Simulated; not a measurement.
# PdPt (R-3m): a series of runs

The runs below take PdPt through relaxation of cell and atoms, with LDA, PBE.

Everything below comes from runs of the program. Logs are shortened: lines on timing, memory, paths and dates and some standing lists are left out, and cuts for length are marked.

### Step 1. The structure

The structure is trigonal, space group R-3m (No. 166). Conventional cell: a = 2.767 Å, b = 2.767 Å, c = 13.681 Å, α = 90.00°, β = 90.00°, γ = 120.00°. Pt (site symmetry -3m) has 6 Pt at 2.77 Å and 6 Pd at 2.78 Å as nearest neighbours. Around Pd (site symmetry -3m) lie 6 Pd at 2.77 Å and 6 Pt at 2.78 Å.

The cell comes from a database or a generator and needn't be the stable form of this composition.

### Step 2. Relaxation of cell and atoms, LDA

The input, input.yaml:

```yaml
crystal:
  lattice:
    - [1.3834012978, 0.7987071117, 4.5603668681]
    - [-1.3834012978, 0.7987071117, 4.5603668681]
    - [0.0, -1.5974142234, 4.5603668681]
  atoms:
    - { symbol: Pt, position: [0.5, 0.5, 0.5] }
    - { symbol: Pd, position: [0.0, 0.0, 0.0] }
hamiltonian:
  xc: lda
  pseudopotentials: { kind: paw }
kpoints:
  mp_grid: { grid: [11, 11, 11] }
scf:
  occupations: { method: fermi_dirac, width: 0.05 }
output:
  forces: true
  stress: true
  eigenvalues: true
  write_density: true
  write_potential: true
  elf: true
  volumetric_format: npy
relax:
  f_tol: 0.01
  max_steps: 40
  cell: { stress_tol: 0.05 }
```

Potentials or basis: built-in PAW.

On the command line:

```console
dft run input.yaml --threads 2 --pin off --max-ram 5632MiB --backend cpu --events-out ev --progress --plain --runs-dir out
```

Standard output:

```text
Warning: RAYON_NUM_THREADS=2 ignored (pool sized by the plan → 2); use --threads N
basis.fft_grid_basis auto: the FFT boxes are laid along the combinations [[1, -1, 0], [0, 1, 0], [0, -1, 1]] of the cell's own vectors, 2.767, 4.832 and 2.767 Å long. The dense box has 20×36×20 points. Along the cell's own vectors, as sized, it would have 36×36×36, 3.24 times as many. Of the 12 symmetry operations that the crystal satisfies within crystal.symmetry.tolerance (time reversal apart; of a slab, those that keep its plane) the dense box along the cell's own vectors carries 12, and the one as laid loses 8 of those. basis.fft_grid_basis: typed keeps the cell's own vectors: state it where this run's energies or levels are differenced outside the engine with another run's, or held beside a run that keeps those vectors. Those combinations have planes normal to reciprocal vector 3, as the cell's own vectors have. Each planar average written beside output.write_density, output.write_potential has a row for each plane of the box: 20. The volumetric files lie along those combinations, not along the cell's own vectors: a cube or XSF file states them, and fields.json those of NumPy files.
Engine: dft, aarch64-unknown-linux-gnu
Pseudopotentials: kind: paw
Pseudopotential: Pt, paw, valence charge 18, recommended cutoff 420 eV (normal), Pt.paw
Pseudopotential: Pd, paw, valence charge 18, recommended cutoff 420 eV (normal), Pd.paw
Functional definition: SPW92
  exchange = slater_x
  correlation = pw_c
Crystal: 2 atoms, lattice volume = 30.233 Å³
Basis set: ecut = 420 eV, 591 PW (Γ), FFT grids on a1−a2, a2, −a2+a3
Bands: 22, of which v1, the nominal top of the filled ones, is band 18 counted from 1 (17 counted from 0)
Symmetry: 12 space group operations
Space group: R-3m (ITA 166), of the structure as read, at distance tolerance 3.1e-5 Å
k-points: 146 of 1331
Non-local potential: Pt, projectors of the file, l = 0: 3, l = 1: 2, l = 2: 2, l = 3: 1
Non-local potential: Pd, projectors of the file, l = 0: 2, l = 1: 2, l = 2: 2, l = 3: 1
PAW form: soft (Blöchl's): semilocal exchange-correlation on the pseudo side does not see the compensation charge
PAW frozen core: Pt, regenerated for the run's functional, and the local potential with it (the file was generated under x = pbe(κ = 0.804, μ = 0.2195149727645171), c = pbe(β = 0.06672455060314922))
PAW frozen core: Pd, regenerated for the run's functional, and the local potential with it (the file was generated under x = pbe(κ = 0.804, μ = 0.2195149727645171), c = pbe(β = 0.06672455060314922))
PAW one-centre angular grid: Pt, 590 points (default); XC on 64 Gauss nodes
PAW one-centre angular grid: Pd, 590 points (default); XC on 64 Gauss nodes
Initial density: superposition of atomic densities (neutral atoms: chi_scale 0, normalization atom), corrected by the library's trained network
Initial wavefunctions: pseudopotential atomic-orbital guess
Functional: x = slater, c = lda
SCF iter   1: F=—  HF=-19089.628014 eV  |F-HF|=—  |Δ(HF+E_count)|=         —  Δρ=1.63e-2  dr2=8.54e-2  ethr=1.77e-3  ⟨swp⟩=5.7  Hψ=13501  notcnv=0
preconditioner: auto → Kerker (q_TF=auto, 2.809 Å⁻¹)  [metal: Δε(μ)=0.006 eV  Ē_g=9.364 eV  σ=0.050 eV  W_gap=0.03  n_scr=16 (ndim 8)  ℏωp=30.2 eV  f_vac=0.000  D(μ)=4.67/eV (n_scr^D=66)]
SCF iter   2: F=—  HF=-19089.617843 eV  |F-HF|=—  |Δ(HF+E_count)|=   1.02e-2  Δρ=6.41e-3  dr2=1.27e-2  ethr=2.37e-4  ⟨swp⟩=2.0  Hψ=4829  notcnv=0
SCF iter   3: F=—  HF=-19089.615660 eV  |F-HF|=—  |Δ(HF+E_count)|=   2.18e-3  Δρ=1.15e-3  dr2=3.82e-4  ethr=3.52e-5  ⟨swp⟩=1.8  Hψ=4076  notcnv=0
SCF iter   4: F=—  HF=-19089.615594 eV  |F-HF|=—  |Δ(HF+E_count)|=   6.56e-5  Δρ=2.00e-4  dr2=1.36e-5  ethr=1.06e-6  ⟨swp⟩=1.1  Hψ=3289  notcnv=0
SCF iter   5: F=—  HF=-19089.615591 eV  |F-HF|=—  |Δ(HF+E_count)|=   2.93e-6  Δρ=5.51e-5  dr2=1.32e-6  ethr=3.78e-8  ⟨swp⟩=1.2  Hψ=3276  notcnv=0
SCF iter   6: F=—  HF=-19089.615591 eV  |F-HF|=—  |Δ(HF+E_count)|=   1.38e-7  Δρ=1.47e-5  dr2=1.06e-7  ethr=3.68e-9  ⟨swp⟩=1.1  Hψ=3225  notcnv=0
SCF iter   7: F=-19089.615591 eV  HF=-19089.615591 eV  |F-HF|=2.12e-9  |Δ(HF+E_count)|=   1.13e-8  Δρ=3.19e-6  dr2=3.71e-9  ethr=2.78e-10  ⟨swp⟩=7.0  Hψ=16915  notcnv=0
SCF 1 converged in 7 iterations: F = -19089.615591 eV  dr2 = 3.71e-9
relax step   1: F+E_penalty+E_count = -19089.61559135 eV  Δ(F+E_penalty+E_count) = +0.000e0 eV  max|allowed force component| = 3.977e-29 eV/Å  Δτ_max = 0.0000 Å  P = -11.252 GPa  Ω = 30.233 Å³  (7 SCF iters, dr2 threshold 1.00e-7 eV, accepted)
Crystal: 2 atoms, lattice volume = 26.829 Å³
Basis set: ecut = 420 eV, 525 PW (Γ), FFT grids on a1−a2, a2, −a2+a3
Initial density: handed on by an earlier stage of this run
Initial wavefunctions: those handed on with the density
iter 1 solved again at ethr=2.09e-4 eV; its pass at ethr=3.10e-3 eV (dr2=7.53e-2 eV) is discarded
SCF iter   1: F=—  HF=-19089.544651 eV  |F-HF|=—  |Δ(HF+E_count)|=         —  Δρ=1.43e-2  dr2=7.49e-2  ethr=2.09e-4  ⟨swp⟩=1.0  Hψ=16761  notcnv=0
preconditioner: auto → none  [metal: Δε(μ)=0.011 eV  Ē_g=10.566 eV  σ=0.050 eV  W_gap=0.05  n_scr=8 (ndim 8)  ℏωp=32.1 eV  f_vac=0.000  D(μ)=3.91/eV (n_scr^D=60)]
SCF iter   2: F=—  HF=-19089.536497 eV  |F-HF|=—  |Δ(HF+E_count)|=   8.15e-3  Δρ=5.84e-3  dr2=1.13e-2  ethr=2.08e-4  ⟨swp⟩=2.0  Hψ=3580  notcnv=0
[... 50 lines left out ...]
preconditioner: auto → Kerker (q_TF=auto, 2.831 Å⁻¹)  [metal: Δε(μ)=0.006 eV  Ē_g=9.845 eV  σ=0.050 eV  W_gap=0.03  n_scr=16 (ndim 8)  ℏωp=30.9 eV  f_vac=0.000  D(μ)=4.06/eV (n_scr^D=60)]
SCF iter   2: F=—  HF=-19089.668989 eV  |F-HF|=—  |Δ(HF+E_count)|=   1.49e-7  Δρ=4.02e-5  dr2=6.48e-8  ethr=7.09e-10  ⟨swp⟩=2.0  Hψ=5868  notcnv=0
SCF iter   3: F=—  HF=-19089.668989 eV  |F-HF|=—  |Δ(HF+E_count)|=   1.99e-9  Δρ=3.94e-6  dr2=9.52e-10  ethr=1.80e-10  ⟨swp⟩=2.9  Hψ=5505  notcnv=0
iter 4 did not close the SCF: its close was put off for the readings that it lacked (scf_convergence_deferred on its scf_iter line)
SCF iter   4: F=-19089.668989 eV  HF=-19089.668989 eV  |F-HF|=0.00e0  |Δ(HF+E_count)|=  5.46e-11  Δρ=4.15e-7  dr2=1.69e-11  ethr=2.64e-12  ⟨swp⟩=2.1  Hψ=3706  notcnv=0
iter 5 did not close the SCF: its close was put off for the readings that it lacked (scf_convergence_deferred on its scf_iter line)
SCF iter   5: F=-19089.668989 eV  HF=-19089.668989 eV  |F-HF|=3.64e-12  |Δ(HF+E_count)|=  7.28e-12  Δρ=5.17e-8  dr2=3.70e-13  ethr=1.00e-12  ⟨swp⟩=1.0  Hψ=3212  notcnv=0
iter 6 did not close the SCF: its close was put off for the readings that it lacked (scf_convergence_deferred on its scf_iter line)
SCF iter   6: F=-19089.668989 eV  HF=-19089.668989 eV  |F-HF|=0.00e0  |Δ(HF+E_count)|=  3.64e-12  Δρ=1.16e-8  dr2=5.31e-14  ethr=1.00e-12  ⟨swp⟩=1.0  Hψ=3212  notcnv=0
iter 7 did not close the SCF: its close was put off for the readings that it lacked (scf_convergence_deferred on its scf_iter line)
SCF iter   7: F=-19089.668989 eV  HF=-19089.668989 eV  |F-HF|=1.09e-11  |Δ(HF+E_count)|=  7.28e-12  Δρ=3.51e-9  dr2=2.66e-15  ethr=1.00e-12  ⟨swp⟩=1.0  Hψ=3212  notcnv=0
SCF iter   8: F=-19089.668989 eV  HF=-19089.668989 eV  |F-HF|=0.00e0  |Δ(HF+E_count)|=    0.00e0  Δρ=7.26e-10  dr2=1.32e-16  ethr=1.00e-12  ⟨swp⟩=2.0  Hψ=8307  notcnv=0
SCF 6 converged in 8 iterations: F = -19089.668989 eV  dr2 = 1.32e-16
relax step   6: F+E_penalty+E_count = -19089.66898944 eV  Δ(F+E_penalty+E_count) = +3.735e-4 eV  max|allowed force component| = 3.471e-29 eV/Å  Δτ_max = 0.0000 Å  P = +0.028 GPa  Ω = 28.820 Å³  stress off target by 4.52e-2 GPa  SCF on the basis re-selected at this cell (its energy is not comparable with the rows above)  (8 SCF iters)
basis re-selected at this cell: Δ(F+E_penalty+E_count) = +3.735e-4 eV, ΔP = +0.009 GPa vs the last step (what re-selecting the basis moved, of the pressure what is left beyond the Pulay correction that the steps carried, after the strain that the cell walked since its last selection, with what the two solves' SCF thresholds leave and, on support functions, any second-order correction that the steps lacked; it is no measure of the basis error at this ecutwfc). The dense FFT grid was sized anew with the basis: this SCF ran on 20×32×20 points, the steps before it on 20×36×20, so part of this shift can come from that change (see relax.cell in the input reference). This SCF's stress stands 4.52e-2 GPa from its target on what of the cell is left free (relax.cell.stress_tol is 5.00e-2 GPa) and its largest allowed force component is 3.47e-29 eV/Å (relax.f_tol is 1.00e-2 eV/Å): within both
SCF converged after 8 iterations
Free energy (F): -19089.668989 eV
Harris-Foulkes:  -19089.668989 eV  (|F-HF|=0.00e0)
Internal energy: -19089.636209 eV  (E = F + TS)
E sigma→0 (E₀):  -19089.652599 eV
Entropy (-TS):   -0.032780 eV (-16.390 meV/atom)
Fermi energy:    22.223579 eV
--- Per-component energies (eV) ---
  E_band       = -246.744820
  E_kinetic    = 1153.369475
  E_local      = -3125.828715  (includes V_loc(G=0)·N_el)
  E_nonlocal   = 429.500684
  E_hartree    = 1219.196469
  E_xc         = -429.169618
  E_vxc        = -515.508693  (∫ρ·V_xc dr)
  E_paw        = -12800.350365  (= ΣΔE_a)
  E_vpaw       = -626.670879  (= ΣTr[D̂ρ^β])
  E_aug_tail   = 0.000368  (compensation charges beyond the density's cutoff)
  E_ewald      = -5537.499111
  E_core_change = 1.144603  (= ΣΔE_core)
  E_smearing   = -0.032780  (= −TS)
  E_closure    = 0.000000  (closes the sum)
  Σ components = -19089.668989   (vs F -19089.668989, Δ=0.00e0)
--- Forces (eV/Å), atoms counted from 1 ---
  atom   1  Pt    -0.00000000     0.00000000     0.00000000
  atom   2  Pd     0.00000000     0.00000000    -0.00000000
  max |Σ_I F_I| component: 6.52e-29 eV/Å
--- Stress (GPa, compression-positive) ---
        0.045187      -0.000000       0.000000
       -0.000000       0.045187      -0.000000
        0.000000      -0.000000      -0.007849
  P = ⅓ Tr σ = 0.0275 GPa (0.275 kbar)
--- Band table (eV; the first three rows and the last of 146) ---
  k-point 0: bands = ["-76.3701", "-61.9526", "-30.4688", "-30.2982", "-30.2982", "-27.7999", "-27.5221", "-27.5221", "12.8552", "15.7569", "18.4431", "18.4431", "18.8004", "18.9577", "18.9577", "20.7609", "20.7609", "22.2809", "22.2809", "22.3829", "29.1452", "37.2028"]
  k-point 1: bands = ["-76.3679", "-61.9493", "-30.4628", "-30.3324", "-30.3065", "-27.7984", "-27.5498", "-27.5288", "13.1682", "15.9856", "18.2668", "18.6442", "18.7766", "18.9316", "19.0939", "20.6035", "20.7646", "20.8026", "22.1825", "24.1452", "29.1539", "37.6535"]
  k-point 2: bands = ["-76.3621", "-61.9407", "-30.4465", "-30.4234", "-30.3288", "-27.7945", "-27.6240", "-27.5470", "14.0347", "16.5697", "17.8823", "18.3454", "19.1388", "19.2203", "19.5011", "19.5670", "20.2931", "20.9762", "21.9267", "25.9081", "29.4266", "37.3731"]
  k-point 145: bands = ["-76.3679", "-61.9495", "-30.4434", "-30.3327", "-30.3062", "-27.8234", "-27.5497", "-27.5294", "14.2864", "16.3949", "18.0612", "18.2535", "18.8753", "19.0031", "19.3797", "19.5846", "20.4703", "20.6743", "21.3030", "21.6557", "36.1385", "37.0635"]
--- Relaxed structure (5 steps of the walk, 4 accepted, 1 SCFs on fresh bases) ---
  F+E_penalty+E_count = -19089.66898944 eV   max|allowed force component| = 3.471e-29 eV/Å   (the final SCF, on the basis selected at the relaxed cell)
  cell:  # Å, volume = 28.8202 Å³
    - [1.3665029898925967, 0.7889508690629197, 4.455392170646676]
    - [-1.3665029898925967, 0.7889508690629197, 4.455392170646676]
    - [1.5014804091985574e-33, -1.5779017381258387, 4.455392170646676]
  atoms:
    - { symbol: Pt, position: [0.5, 0.5, 0.5] }
    - { symbol: Pd, position: [-1.1601417628110028e-35, 1.1601417628110028e-35, -1.574154619086411e-68] }
```

Run time: 16 s. Hardware: 2 threads of Arm Neoverse V2, shared host; peak memory 0.38 GiB.

What came out:

```
Free energy                            : -19089.6690 eV
Relaxed volume                         : 14.41 Å³/atom
Relaxed cell                           : a = 4.727 Å, b = 4.727 Å, c = 4.727 Å, α = 33.61°, β = 33.61°, γ = 33.61°
Space group after relaxing (to 0.05 Å) : R-3m (No. 166)
Energy gained by relaxing              : 26.7 meV/atom
Ionic steps                            : 5
Pressure after relaxing                : 0.0 GPa
Band gap on the k mesh                 : none (metal or under the smearing width)
```

Step by step:
```csv
step,energy change (eV),largest force (eV/Å),volume (Å³)
1,0.0000,0.0000,30.23
2,-0.0522,0.0000,29.03
3,-0.0537,0.0000,28.79
4,-0.0538,0.0000,28.82
5,-0.0534,0.0000,28.82
```

Final structure:
```
CELL_PARAMETERS angstrom
1.36650 0.78895 4.45539
-1.36650 0.78895 4.45539
0.00000 -1.57790 4.45539
ATOMIC_POSITIONS crystal
Pt 0.50000 0.50000 0.50000
Pd 0.00000 0.00000 0.00000
```

Caveat: the plane-wave basis is chosen anew once the cell has moved, so the energies of steps on either side of that aren't comparable; the PAW data sets come from PBE, with cores solved anew for the run's functional, which leaves a small shift of forces and pressure.

### Step 3. Relaxation of cell and atoms, PBE

input.yaml: that of step 2 with these lines changed.

```diff
@@ -9,3 +9,3 @@
 hamiltonian:
-  xc: lda
+  xc: pbe
   pseudopotentials: { kind: paw }
```

Potentials or basis: built-in PAW.

On the command line:

```console
dft run input.yaml --threads 2 --pin off --max-ram 5632MiB --backend cpu --events-out ev --progress --plain --runs-dir out
```

Standard output:

```text
Warning: RAYON_NUM_THREADS=2 ignored (pool sized by the plan → 2); use --threads N
basis.fft_grid_basis auto: the FFT boxes are laid along the combinations [[1, -1, 0], [0, 1, 0], [0, -1, 1]] of the cell's own vectors, 2.767, 4.832 and 2.767 Å long. The dense box has 20×36×20 points. Along the cell's own vectors, as sized, it would have 36×36×36, 3.24 times as many. Of the 12 symmetry operations that the crystal satisfies within crystal.symmetry.tolerance (time reversal apart; of a slab, those that keep its plane) the dense box along the cell's own vectors carries 12, and the one as laid loses 8 of those. basis.fft_grid_basis: typed keeps the cell's own vectors: state it where this run's energies or levels are differenced outside the engine with another run's, or held beside a run that keeps those vectors. Those combinations have planes normal to reciprocal vector 3, as the cell's own vectors have. Each planar average written beside output.write_density, output.write_potential has a row for each plane of the box: 20. The volumetric files lie along those combinations, not along the cell's own vectors: a cube or XSF file states them, and fields.json those of NumPy files.
[... 4 set-up lines as earlier in the session ...]
Functional definition: PBE
  parameter kappa = 0.804
  parameter beta = 0.06672455060314922
[... 132 lines left out ...]
  k-point 2: bands = ["-77.5936", "-63.4592", "-31.7666", "-31.7618", "-31.6929", "-29.2422", "-29.0999", "-29.0402", "13.1104", "15.5649", "16.7631", "17.1915", "17.9030", "17.9563", "18.2209", "18.2864", "18.9064", "19.5070", "20.3622", "24.1770", "27.4156", "35.3650"]
  k-point 145: bands = ["-77.5978", "-63.4656", "-31.7616", "-31.6956", "-31.6751", "-29.2615", "-29.0422", "-29.0263", "13.3391", "15.3709", "16.9190", "17.1004", "17.6474", "17.7574", "18.1086", "18.2939", "19.0887", "19.2752", "19.8115", "20.1335", "34.0660", "34.9521"]
--- Relaxed structure (5 steps of the walk, 4 accepted, 1 SCFs on fresh bases) ---
  F+E_penalty+E_count = -19495.94773727 eV   max|allowed force component| = 4.628e-29 eV/Å   (the final SCF, on the basis selected at the relaxed cell)
  cell:  # Å, volume = 30.8317 Å³
    - [1.3962522414439993, 0.806126607454312, 4.565399555937821]
    - [-1.3962522414439993, 0.806126607454312, 4.565399555937821]
    - [-4.6712653795476916e-33, -1.6122532149086233, 4.565399555937821]
  atoms:
    - { symbol: Pt, position: [0.5, 0.5, 0.5] }
    - { symbol: Pd, position: [-3.390688010781449e-35, 4.7303043288955663e-35, -1.3396163181141173e-35] }
```

Wall time 16 s (2 threads of Arm Neoverse V2, shared host); peak memory 0.39 GiB.

Results:

| Property | Result |
| --- | --- |
| Free energy | -19495.9477 eV |
| Relaxed volume | 15.42 Å³/atom |
| Relaxed cell | a = 4.842 Å, b = 4.842 Å, c = 4.842 Å, α = 33.52°, β = 33.52°, γ = 33.52° |
| Space group after relaxing (to 0.05 Å) | R-3m (No. 166) |
| Energy gained by relaxing | 4.4 meV/atom |
| Ionic steps | 5 |
| Pressure after relaxing | 0.0 GPa |
| Band gap on the k mesh | none (metal or under the smearing width) |

Step by step:
```csv
step,energy change (eV),largest force (eV/Å),volume (Å³)
1,0.0000,0.0000,30.23
2,-0.0084,0.0000,30.85
3,-0.0084,0.0000,30.84
4,-0.0085,0.0000,30.83
5,-0.0087,0.0000,30.83
```

Final structure:
```
Pt Pd
1.0
     1.39625    0.80613    4.56540
    -1.39625    0.80613    4.56540
     0.00000   -1.61225    4.56540
Pt Pd
1 1
Direct
  0.50000 0.50000 0.50000
  0.00000 0.00000 0.00000
```

Caveat: the plane-wave basis is chosen anew once the cell has moved, so the energies of steps on either side of that aren't comparable. The run has no spin-orbit coupling, so splittings on Pt are missing.
